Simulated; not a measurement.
Runs of the program on WO3. Symmetry: P4/nmm, No. 129, tetragonal system. The conventional cell has a = 5.303 Å, b = 5.303 Å, c = 3.935 Å, α = 90.00°, β = 90.00°, γ = 90.00°. W (site symmetry 4mm) is surrounded by 5 O at 1.73 to 1.89 Å. O (site symmetry 4mm) is surrounded by 1 W at 1.73 Å. Around O (site symmetry 2/m) lie 2 W at 1.89 Å.

```tsv
task	level	cell	cutoff (eV)	smearing	points for each segment of the path	gap on the mesh (eV)	pressure (GPa)	largest force (eV/Å)
single point	PBE	as given	420	gaussian 0.013 eV	-	0.65	7.6	1.06
band structure	r2SCAN	as given	500	fermi-dirac 0.05 eV	10	0.95	2.0	0.53
single point	PBE	as given	420	gaussian 0.014 eV	-	0.65	7.6	1.06
relaxation of cell and atoms	RPBE+D4	relaxed	420	fermi-dirac 0.05 eV	-	(a)	0.0	-
```

Alike in all rows: potentials or basis built-in PAW; no spin polarisation; k mesh 5 × 5 × 7.

Question: Estimate the missing entries.

Answer: (a) 0.66.

Caveats: spin-orbit coupling is left out, which moves the levels of the heavy elements; odd divisions of the mesh miss points on the zone boundary, where band edges often lie, so the gap on the mesh can be too wide (some runs); the cell was measured hot, at 1200 K (some runs); forces of over 1 eV/Å show positions far from the minimum, so gaps and moduli don't describe the material at rest (some runs); the PAW data sets come from PBE, with cores solved anew for the run's functional, which leaves a small shift of forces and pressure (some runs); the plane-wave basis is chosen anew once the cell has moved, so the energies of steps on either side of that aren't comparable (some runs).

A k mesh can miss the band edges, and the runs leave out spin-orbit coupling on W.

Wall times with 8 atoms in the input: PBE single point (2 runs), 1.5 to 1.9 s each on 4 threads of Arm Neoverse V2; r2SCAN band structure, 14 s on 4 threads of Arm Neoverse V2; RPBE+D4 cell relaxation, 20 s on 4 threads of Arm Neoverse V1. Launch command: `dft run input.yaml --threads 4 --pin off --max-ram 11264MiB --backend cpu --events-out ev --progress --plain --runs-dir out`. This isn't a like-for-like benchmark. The hosts were shared with other jobs. The program was a development build.
